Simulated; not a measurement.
SiO2: moving Si off its site

SiO2, P3_121, a = 4.922 Å, c = 5.417 Å. The program: r2SCAN, PAW, 500 eV, Γ-centred 6×6×4 mesh on 9 atoms, Gaussian smearing 0.05 eV; no spin polarisation.

```
CELL_PARAMETERS angstrom
4.26245 -2.46090 0.00000
4.26245 2.46090 0.00000
0.00000 0.00000 5.41684
ATOMIC_POSITIONS crystal
Si 0.46900 0.00010 0.16667
Si 0.53079 0.46921 0.50000
Si 0.99990 0.53100 0.83333
O 0.26869 0.58688 0.71525
O 0.85548 0.41331 0.61808
O 0.58669 0.14452 0.38192
O 0.14433 0.26894 0.04860
O 0.41312 0.73131 0.28475
O 0.73106 0.85567 0.95140
```

Atom 1 (Si) moves by x along the unit vector (0.000, 1.000, 0.000), with its periodic images; all else is held. y is the free energy of the cell over the start, F the force along the path summed over the moved atoms.

| x (Å) | y (meV) | F (eV/Å) |
| --- | --- | --- |
| -0.200 | 805.5 | 7.54 |
| -0.160 | ? | ? |
| -0.120 | 305.7 | 4.89 |
| -0.040 | 36.0 | 1.77 |
| 0.000 | 0.0 | 0.00 |
| 0.080 | 158.7 | -4.11 |
| 0.160 | 684.1 | -9.23 |
| 0.200 | 1113.0 | -12.28 |

**Question.** Fit y = c2 x² + c3 x³ + c4 x⁴ to the energies of the other rows, give the force constant, and predict energy and force of the missing row.

**Answer.** Least squares on the rows shown. y = 23172 x² + 19177 x³ + 20169 x⁴. The force constant is 2 c2 = 46.3 eV/Å² (for all images moving together, not for a lone atom). The force −dy/dx at the missing row is 6.27 eV/Å (computed 6.26). At x = -0.160 the fit asked for gives 527.9 meV. The run gave 529.1 meV, so the fit is 1.2 meV too low, a small miss on the scale of the series.

Cost: 8 runs of about 8.9 core-minutes in all, on Arm Neoverse V2 (shared hosts).